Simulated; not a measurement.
**CsGa₃: competing structures**

Method: DFT PBE, scalar-relativistic, plane waves, PAW. All cells share a 420 eV cutoff and Γ-centred k meshes spaced at most 0.3 Å⁻¹ (0.19 for metals, 2π included).

Temperature and zero-point effects are left out. Only the structures computed here compete, so a lower one can exist. The k mesh leaves about 4 meV/atom of noise in metals. No run is spin-polarised.

```
#                             started from       space group  atoms  V (Å³/atom)  ΔE (meV/atom)  gap on mesh (eV)
1                            database cell   I-4m2 (No. 119)     12         27.2              0              0.00
2  sites of a reported Cu3Pd cell, changed  P4/mmm (No. 123)      4         29.5            588              0.00
3                        Cu3Au (L1_2) type   Pm-3m (No. 221)      4         30.5            620              0.00
```

The lowest structure: Space group I-4m2 (No. 119), tetragonal, a = 6.496 Å, c = 15.485 Å. Cs on Wyckoff site a (1 atom of the primitive cell) has 12 Ga at 3.74–3.88 Å and 4 Cs at 3.80 Å (next Ga at 4.59 Å); Cs on Wyckoff site f (2 atoms of the primitive cell) is coordinated by 3 Cs at 3.79–3.80 Å, 12 Ga at 3.80–3.89 Å and 4 Ga at 4.20 Å; Ga on Wyckoff site i (4 atoms of the primitive cell) has 3 Ga at 2.51–2.63 Å and 2 Ga at 2.88 Å; Ga on Wyckoff site b (1 atom of the primitive cell) has 4 Ga at 2.62 Å; Ga on Wyckoff site i (4 atoms of the primitive cell) is coordinated by 6 Ga at 2.63–2.88 Å. Its energy against the elements is -0.16 eV/atom. The zero of energy is the lowest elemental structures computed at the same level; no fitted shifts are applied.

```xyz
12
Lattice="-3.2478 3.2478 7.7424 3.2478 -3.2478 7.7424 3.2478 3.2478 -7.7424" Properties=species:S:1:pos:R:3 pbc="T T T"
Cs    0.0000    0.0000    0.0000
Cs    3.2478    0.0000    5.7680
Cs    3.2478    0.0000    1.9744
Ga    1.2528    3.2478    1.7047
Ga    0.0000    1.9950    6.0377
Ga    1.9950    0.0000    9.4471
Ga    3.2478    1.2528   -1.7047
Ga    0.0000    0.0000    7.7424
Ga    1.8844    3.2478    4.2620
Ga    0.0000    1.3634    3.4804
Ga    1.3634    0.0000   12.0044
Ga    3.2478    1.8844   -4.2620
```

The second: Space group P4/mmm (No. 123), tetragonal, a = 5.551 Å, c = 3.829 Å. Cs is coordinated by 8 Ga at 3.37 Å, 2 Cs at 3.83 Å and 4 Ga at 3.92 Å; Ga on Wyckoff site e (2 atoms of the primitive cell) has 4 Cs at 3.37 Å, 4 Ga at 3.37 Å and 6 Ga at 3.83–3.92 Å; Ga on Wyckoff site c (1 atom of the primitive cell) has 8 Ga at 3.37 Å, 2 Ga at 3.83 Å and 4 Cs at 3.92 Å.

Cost: 7 of the runs behind this took 4.6 s to 4.2 min of wall time each (median 95 s), on 1 to 4 threads of Arm Neoverse V1 or Arm Neoverse V2 (where recorded). Some hosts were shared, so the times are rough. The program was a development build.
